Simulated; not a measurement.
**Vibrational response of CsI at 32 GPa**

Theory: DFT PBEsol, scalar-relativistic, plane waves, PAW. Plane waves to 420 eV; Γ-centred k mesh 6×6×6; fixed occupations. No spin polarisation. Phonons by linear response, acoustic sum rule imposed.

The cell, relaxed at 32 GPa:
```xyz
2
Lattice="0.0000 3.1040 3.1040 3.1040 0.0000 3.1040 3.1040 3.1040 0.0000" Properties=species:S:1:pos:R:3 pbc="T T T"
Cs    0.0000    0.0000    0.0000
I     3.1040    3.1040    3.1040
```

Spin–orbit coupling is left out, which matters for heavy elements. Other phases may be more stable at this pressure.

Optical modes at Γ (transverse, no macroscopic field); i marks an imaginary frequency:
| frequency (meV) | degeneracy | IR intensity of the level ((D/Å)²/amu) |
| --- | --- | --- |
| 21.3 | 3 | 1.82 |

All 3 optical modes at Γ are real: no displacement of atoms at fixed cell lowers the energy to second order. Strains and modes at other wave vectors aren't tested by this run.

* Electronic dielectric constant ε∞ (principal values): 5.07
* Static dielectric constant ε0 (principal values): 5.8
* Refractive index √ε∞, mean: 2.25
* Kohn–Sham gap on the mesh: 1.41 eV

Born effective charges (e):
| atom | Z*xx | Z*yy | Z*zz | mean |
| --- | --- | --- | --- | --- |
| Cs (atom 1) | 1.30 | 1.30 | 1.30 | 1.30 |
| I (atom 2) | -1.30 | -1.30 | -1.30 | -1.30 |

This rock-salt form isn't the usual stable structure of the compound at low pressure.

The PBEsol phonon run behind this took 37 s on one thread (processor not recorded). The program was a development build.
